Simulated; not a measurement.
**TiO, one cell by several methods**

```yaml
crystal:
  lattice:
    - [0.00000, 2.14650, 2.14650]
    - [2.14650, 0.00000, 2.14650]
    - [2.14650, 2.14650, 0.00000]
  atoms:
    - { symbol: Ti, position: [0.00000, 0.00000, 0.00000] }
    - { symbol: O, position: [0.50000, 0.50000, 0.50000] }
```

Atoms are numbered in the order listed.

The cell is COD entry 1536851, as deposited and not checked against the literature; nothing was relaxed.

Levels of theory: DFT, PBE, PAW with the program's default frozen-core files, scalar-relativistic; DFT, PBE, all-electron PAW with datasets made for the crystal, scalar-relativistic; DFT, PBE, all-electron LAPW, scalar-relativistic.

For PAW: a Γ-centred 16×16×16 k mesh, Fermi–Dirac smearing of 0.08 eV, cutoff 420 eV, no spin polarisation. The crystal-made all-electron datasets (AE datasets) take a cutoff of 400 eV at this cell. LAPW targets a basis error of 0.5 meV/atom. The runs share mesh, smearing and spin set-up. Plane-wave (PAW) pressures include the program's estimate of the Pulay term.

Stress and pressure are positive in compression.

Levels count from the Fermi level.

```csv
quantity,PAW,AE datasets,LAPW
pressure (GPa),-1.69,-1.71,-1.71
highest filled level at Γ (eV),-1.013,-1.015,-1.015
lowest empty level at Γ (eV),0.278,0.275,0.275
highest filled level at W (eV),-0.287,-0.287,-0.287
lowest empty level at W (eV),1.677,1.677,1.677
highest filled level at X (eV),-3.455,-3.459,-3.459
lowest empty level at X (eV),1.317,1.314,1.314
```

Cost: 3 timed runs behind this (inputs of 2 atoms) took 23 to 65 s of wall time each, on one thread of Arm Neoverse N1. Launch command: `dft run input.yaml --threads 1 --pin off --max-ram 2048MiB --backend cpu --events-out ev --progress --plain --runs-dir out`. The hosts were shared with other jobs. The program was a development build.
